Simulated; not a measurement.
All-electron card of NbAs₂

```yaml
crystal:
  lattice:
    - [4.68400, -1.69800, 0.00000]
    - [4.68400, 1.69800, 0.00000]
    - [-3.83093, 0.00000, 6.79326]
  atoms:
    - { symbol: Nb, position: [0.15740, 0.15740, 0.19650] }
    - { symbol: Nb, position: [0.84260, 0.84260, 0.80350] }
    - { symbol: As, position: [0.40590, 0.40590, 0.10840] }
    - { symbol: As, position: [0.59410, 0.59410, 0.89160] }
    - { symbol: As, position: [0.86000, 0.86000, 0.47200] }
    - { symbol: As, position: [0.14000, 0.14000, 0.52800] }
```

Atom numbers follow the list: Nb1, Nb2, As3, As4, As5, As6.

The conventional cell has a = 9.368 Å, b = 3.396 Å, c = 7.799 Å, α = 90.00°, β = 119.42°, γ = 90.00°. Nb (atom 1) is surrounded by 8 As at 2.66 to 2.74 Å and 1 Nb at 3.04 Å. As (atom 3) has 5 Nb at 2.70 to 2.74 Å and 3 As at 2.98 to 3.07 Å as nearest neighbours. Around As (atom 5) lie 1 As at 2.44 Å and 3 Nb at 2.66 to 2.67 Å.

The structure is an experimental refinement, used without relaxation.

All numbers are computed: DFT, PBE, all-electron LAPW, scalar-relativistic; DFT, PBE, PAW with the program's default frozen-core files, scalar-relativistic.

For LAPW: a Γ-centred 9×9×4 k mesh, Fermi–Dirac smearing of 0.05 eV, basis error target 1 meV/atom, no spin polarisation. PAW takes a cutoff of 420 eV at this cell. The runs share mesh, smearing and spin set-up. Values come from LAPW unless marked.

* Density of states at the Fermi level (0.2 eV bin): 0.12 states/eV per cell
* Volume per atom: 121.5 bohr³

(1) Give the computed value. Pressure at this cell.

(2) Predict this quantity. Band gap.

(3) Give the computed value. Stress xx, yy, zz (compression positive).

(4) Give the computed value. Largest force.

(5) Give the computed value. Bader charges (from the PAW run).

(6) Predict this quantity. Löwdin charges (with 0.26 e of the cell spilling out of the atomic basis, so their sizes and signs hang on that basis).

Results:

(1) 2.69 GPa.

(2) None at this level of theory (metallic, semimetallic, or a small gap that the functional closes).

(3) 3.22, 2.02, 2.83 GPa.

(4) 0.128 eV/Å on As5.

(5) Nb1 +1.16, As3 -0.73, As5 -0.43 e.

(6) Nb1 0.17, As3 -0.07, As5 0.03 e.

Timing: of two timed runs behind this (inputs of 6 atoms), the shorter took 40 s of wall time and the longer 3.4 min, on 2 threads (processor not recorded). The program was a development build.
